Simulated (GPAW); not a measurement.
# Al (Im-3m) in GPAW: further runs, part 2 of 2

GPAW 26.7.0. The steps go on from the part before.

## 5. Relaxation of cell and atoms, LDA

Input file run.py:

```python
from ase import Atoms
from ase.filters import FrechetCellFilter
from ase.io import write
from ase.optimize import LBFGS
from gpaw import GPAW, PW

atoms = Atoms(['Al'],
              cell=[[-1.59121869, 1.59121869, 1.59121869],
                    [1.59121869, -1.59121869, 1.59121869],
                    [1.59121869, 1.59121869, -1.59121869]],
              scaled_positions=[[0.0, 0.0, 0.0]],
              pbc=True)

calc = GPAW(mode=PW(600),
            xc='LDA',
            kpts={'size': (12, 12, 12), 'gamma': True},
            occupations={'name': 'methfessel-paxton', 'order': 0, 'width': 0.01},
            nbands=7,
            convergence={'density': 1e-05, 'forces': 0.0001},
            maxiter=150,
            txt='gpaw.txt')
atoms.calc = calc
opt = LBFGS(FrechetCellFilter(atoms), trajectory='relax.traj', logfile='-')
done = opt.run(fmax=0.02, steps=100)
calc.write('gs.gpw')
write('result.traj', atoms)
print('Converged:', done)
print('Cell:', atoms.cell.cellpar().round(4))
print('Volume:', round(atoms.get_volume(), 4))
print(atoms.get_scaled_positions().round(5))
```

Potentials or basis: the program's PAW data sets (release 1.2.1) made for this functional, pw.

Launch:

```
$ OMP_NUM_THREADS=1 python run.py
```

gpaw.txt:

```text
__  _  _
 | _ |_)|_||  |
 |__||  | ||/\| - 26.7.0

Input parameters:
  mode=PW(ecut=600.0),
  convergence={'density': 1e-05, 'forces': 0.0001},
  kpts=MonkhorstPack(size=(12, 12, 12), gamma=True),
  maxiter=150,
  nbands=7,
  occupations=Occupations(name='methfessel-paxton', order=0, width=0.01),
  xc=XC(name='LDA')

Diagonalizing LCAO Hamiltonian
Converting LCAO to pw mode

       Al

Atoms  # Å, Bohr magnetons
|   | symbol |        x |        y |        z |    initial magnetic moments |
|---|--------|----------|----------|----------|-----------------------------|
| 0 |     Al | 0.000000 | 0.000000 | 0.000000 | ( 0.0000,  0.0000,  0.0000) |

Unit cell  # Å
| periodic |         x |         y |         z |  lengths |     angles |
|----------|-----------|-----------|-----------|----------|------------|
|      yes | -1.591219 |  1.591219 |  1.591219 | 2.756072 | 109.471221 |
|      yes |  1.591219 | -1.591219 |  1.591219 | 2.756072 | 109.471221 |
|      yes |  1.591219 |  1.591219 | -1.591219 | 2.756072 | 109.471221 |
[... 163 lines left out ...]
SCF iterations
|iter     | |      energy | eigst |  dens |force |
|---------|-|-------------|-------|-------|------|
|iter:   1| |   -4.080664 | -0.19 |       |      |
|iter:   2| |   -4.080151 | -3.37 | -1.01 |      |
|iter:   3| |   -4.073594 | -3.45 | -1.03 |      |
|iter:   4| |   -4.073420 | -4.14 | -1.60 |      |
|iter:   5| |   -4.073427c| -6.06 | -2.89 |      |
|iter:   6| |   -4.073428c| -6.59 | -3.31 |      |
|iter:   7| |   -4.073428c| -8.47c| -5.08c|      |
[... 270 lines left out ...]
|-----------|-----------|-----------|
| -0.002738 | -0.000000 | -0.000000 |
| -0.000000 | -0.002738 |  0.000000 |
| -0.000000 |  0.000000 | -0.002738 |

Forces  # eV/Ang
|       x |       y |       z |
|---------|---------|---------|
| 0.00000 | 0.00000 | 0.00000 |  # Al   0

Interpolating wave functions to new cell

       Al

Atoms  # Å, Bohr magnetons
|   | symbol |        x |        y |         z |    initial magnetic moments |
|---|--------|----------|----------|-----------|-----------------------------|
| 0 |     Al | 0.000000 | 0.000000 | -0.000000 | ( 0.0000,  0.0000,  0.0000) |

Unit cell  # Å
| periodic |         x |         y |         z |  lengths |     angles |
|----------|-----------|-----------|-----------|----------|------------|
|      yes | -1.595708 |  1.595708 |  1.595708 | 2.763848 | 109.471221 |
|      yes |  1.595708 | -1.595708 |  1.595708 | 2.763848 | 109.471221 |
|      yes |  1.595708 |  1.595708 | -1.595708 | 2.763848 | 109.471221 |
[... 163 lines left out ...]
SCF iterations
|iter     | |      energy | eigst |  dens |force |
|---------|-|-------------|-------|-------|------|
|iter:   1| |   -4.073742 | -3.55 |       |      |
|iter:   2| |   -4.073740 | -7.21 | -2.64 |      |
|iter:   3| |   -4.073720c| -6.20 | -2.67 |      |
|iter:   4| |   -4.073718c| -6.93 | -3.22 |      |
|iter:   5| |   -4.073718c| -8.48c| -4.28 |      |
|iter:   6| |   -4.073718c| -8.81c| -4.68 |      |
|iter:   7| |   -4.073718c| -9.66c| -6.59c|      |
|iter:   8| |   -4.073718c|-11.25c| -7.36c|-26.02c|

Converged in 8 steps
Energy contributions relative to reference atoms: (reference = -6578.421307)

Energy contributions:
  Kinetic:           5.245107
  Coulomb:          -3.081606
  Zero:             -0.005660
  External:          0.000000
  Xc:               -6.231526
  Entropy:          -0.000067
  Spinorbit:         0.000000
  ----------------------------
  Free energy:      -4.073752
  Extrapolated:     -4.073718
[... 18 lines left out ...]
Stress tensor  # eV/Ang^3
|         x |         y |         z |
|-----------|-----------|-----------|
| -0.000028 | -0.000000 |  0.000000 |
| -0.000000 | -0.000028 | -0.000000 |
|  0.000000 | -0.000000 | -0.000028 |

Forces  # eV/Ang
|       x |        y |       z |
|---------|----------|---------|
| 0.00000 | -0.00000 | 0.00000 |  # Al   0

# Writing to gs.gpw (mode='')
```

stdout:

```text
Step          Energy          fmax
LBFGS:    0       -4.073462        0.067043
LBFGS:    1       -4.073624        0.044252
LBFGS:    2       -4.073752        0.000454
Converged: True
Cell: [  2.7638   2.7638   2.7638 109.4712 109.4712 109.4712]
Volume: 16.2525
[[0. 0. 0.]]
```

Wall time 9.6 s (1 thread of Arm Neoverse V2, shared host); peak memory 0.15 GiB.

Results:

```yaml
Free_energy: -4.0738 eV
Relaxed_volume: 16.25 Å³/atom
Relaxed_cell: a = 2.764 Å, b = 2.764 Å, c = 2.764 Å, α = 109.47°, β = 109.47°, γ = 109.47°
Space_group_after_relaxing_to_0.05_Å: Im-3m (No. 229)
Energy_gained_by_relaxing: 0.3 meV/atom
Ionic_steps: 3
Pressure_after_relaxing: 0.0 GPa
Band_gap_on_the_k_mesh: none (metal or under the smearing width)
```

The path:
```csv
step,energy change (eV),largest force (eV/Å),pressure (GPa),volume (Å³)
1,0.0000,0.0000,0.67,16.12
2,-0.0002,0.0000,0.44,16.16
3,-0.0003,0.0000,0.00,16.25
```

Final structure:
```
CELL_PARAMETERS angstrom
-1.59571 1.59571 1.59571
1.59571 -1.59571 1.59571
1.59571 1.59571 -1.59571
ATOMIC_POSITIONS crystal
Al 0.00000 0.00000 0.00000
```

Caveat: the real-space grid changes only in steps as the cell moves.

## 6. Overview

```csv
task,level,cell,smearing,optimizer,fmax,max steps,convergence,gap on the mesh (eV),pressure (GPa)
single point,LDA,as given,gaussian 0.02 eV,-,-,-,-,none,0.7
single point,RPBE,as given,gaussian 0.02 eV,-,-,-,-,none,5.6
single point,LDA,as given,gaussian 0.05 eV,-,-,-,-,none,0.7
relaxation of cell and atoms,LDA,relaxed,gaussian 0.01 eV,LBFGS,0.02 eV/Å,100,density=1e-05 forces=0.0001,none,0.0
```

Alike in all rows: potentials or basis the program's PAW data sets (release 1.2.1) made for this functional, pw; no spin polarisation; k mesh 12 × 12 × 12; cutoff (eV) 600.

Every run on the cell as given and a fine mesh finds a metal. The pressure there spans 0.7 GPa (LDA) to 5.6 GPa (RPBE); a positive pressure means that this level wants a larger cell, a negative one a smaller.

Caveats: the real-space grid changes only in steps as the cell moves (some runs).

Total energies depend on the potentials used, so only differences within one code and one set of settings carry meaning.
